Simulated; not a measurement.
# BaTiO₃: field gradients at two levels of theory

Cell: a COD entry, ions relaxed with PBE at fixed cell.

```
Ba Ti O
1.0
     2.82767    1.63255    2.31773
    -2.82767    1.63255    2.31773
     0.00000   -3.26511    2.31773
Ba Ti O
1 1 3
Direct
  0.99805 0.99805 0.99805
  0.48636 0.48636 0.48636
  0.51010 0.51010 0.01669
  0.01669 0.51010 0.51010
  0.51010 0.01669 0.51010
```

Atoms are numbered from 1 in the order listed; like atoms form one site, named after its first atom.

First run. All values are calculated (DFT, PBE, plane waves and PAW, scalar-relativistic, 420 eV cutoff, Γ-centred 8×8×8 k-points, Fermi–Dirac smearing 0.02 eV), not measured.

| site | atom | V_zz (10²¹ V/m²) | η |
| --- | --- | --- | --- |
| Ba | 1 | 0.31 | 0.00 |
| Ti | 2 | 1.07 | 0.00 |
| O | 3 | 2.21 | 0.01 |

Second run. The same atoms and settings, except that the functional is r2SCAN and the cutoff is 500 eV.

**Question.** What does the second run give?

**Answer.** 

```csv
site,atom,V_zz,η,change of V_zz
Ba,1,0.35,0.00,+0.04
Ti,2,1.02,0.00,-0.05
O,3,2.56,0.02,+0.35
```

The largest change of V_zz is on O, from 2.21 to 2.56. In per cent, |V_zz| changes by -4 on Ti, +16 on O (all sites that start above 0.5).

Without spin–orbit coupling (the program notes it for Ba) the gradients can shift by some per cent, and by up to a factor of two, as the program warns.
For the first run: At this cell the principal stresses reach 5 GPa in size with PBE, which can matter for small gradients.

Time and hardware: of two timed runs behind this (inputs of 5 atoms), the shorter took 21 s of wall time and the longer 48 s, on one thread of Intel Xeon Platinum 8488C (Sapphire Rapids). Launch command: `dft run input.yaml --threads 1 --pin off --max-ram 3072MiB --backend cpu --events-out ev --progress --plain --runs-dir out`. The hosts were shared, so the times are rough. The program was a development build.
